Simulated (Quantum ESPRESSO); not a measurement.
InAgSe2 under changes of volume

One of the cells (27.051 Å³/atom); the others are scaled copies at fixed shape and fractional positions:

```
CELL_PARAMETERS angstrom
-3.04500 3.04500 5.83500
3.04500 -3.04500 5.83500
3.04500 3.04500 -5.83500
ATOMIC_POSITIONS crystal
In 0.25000 0.75000 0.50000
In 0.50000 0.50000 0.00000
Ag 0.75000 0.25000 0.50000
Ag 0.00000 0.00000 0.00000
Se 0.12500 0.62500 0.00000
Se 0.87500 0.87500 0.50000
Se 0.62500 0.12500 0.00000
Se 0.37500 0.37500 0.50000
```

- Program: Quantum ESPRESSO 7.5
- Functional: PBE
- Potentials or basis: SSSP 1.3 efficiency PBE
- Cutoff: 816 eV
- Density cutoff: 5987 eV
- k mesh: 6 × 6 × 6
- Occupations: fermi-dirac, width 0.05 eV
- Spin: no spin polarisation

```tsv
volume (Å³/atom)	energy over the lowest point (meV/atom)	pressure (GPa)	largest force (eV/Å)
25.428	74.37	8.1	0.066
25.969	49.83	6.4	0.022
26.510	30.67	4.9	0.018
27.051	?	?	?
27.592	6.22	2.3	0.093
28.133	0.00	1.3	0.127
```

Q: What does the run at 27.051 Å³/atom give?

A: Energy over the lowest point 16.30 meV/atom; pressure 3.5 GPa; largest force 0.057 eV/Å.

Worked out: A Birch-Murnaghan fit of order 3 (a polynomial in V^(-2/3)) to the other rows has its minimum at 28.88 Å³/atom, just outside them, with B0 = V·E''(V) = 47 GPa and B' = 4.8 at fixed shape and positions, which overstates the stiffness. It gives 16.30 meV/atom at 27.051 Å³/atom, against the run's 16.30, and -dE/dV = 3.6 GPa, against 3.5.

Energies are extrapolated to zero smearing.

Caveats: the cell's inner coordinates are idealised or old, which leaves forces on the atoms.

Timing: 6 timed runs behind this (PBE single point; inputs of 8 atoms) took 6.5 to 6.8 min of wall time each (median 6.6 min), on 2 MPI ranks of Arm Neoverse V1. Launch command: `OMP_NUM_THREADS=1 mpirun -n 2 pw.x -nk 2 -in pw.in > pw.out`. The hosts were shared with other jobs.
